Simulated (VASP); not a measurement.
The system is Sn2Pt.

```
CELL_PARAMETERS angstrom
0.00000 3.21250 3.21250
3.21250 0.00000 3.21250
3.21250 3.21250 0.00000
ATOMIC_POSITIONS crystal
Sn 0.25000 0.25000 0.25000
Sn 0.75000 0.75000 0.75000
Pt 0.00000 0.00000 0.00000
```

Base run:

- Program: VASP 6.6.1
- Functional: r2SCAN
- Potentials or basis: VASP PAW PBE potentials, release 64 (Sn_d, Pt)
- Cutoff: 520 eV
- k mesh: 6 × 6 × 6
- Occupations: gaussian, width 0.2 eV
- Spin: no spin polarisation

Its results: band gap on the k mesh none (metal or under the smearing width); pressure 2.7 GPa.

**Question.** The run is repeated on the same cell with these changes: occupations from gaussian, width 0.2 eV to gaussian, width 0.05 eV. What comes out?

**Answer.** Band gap on the k mesh none (metal or under the smearing width); pressure 2.2 GPa.

Caveats: the PAW data sets were made with another functional, which shifts forces and pressure a little.

Timing: of two timed runs behind this (r2SCAN single point; inputs of 3 atoms), the shorter took 83 s of wall time and the longer 84 s, on one MPI rank of AMD EPYC 9R45 (Zen 5). Launch command: `mpirun -np 1 vasp_std > vasp.out`. The hosts were shared with other jobs.
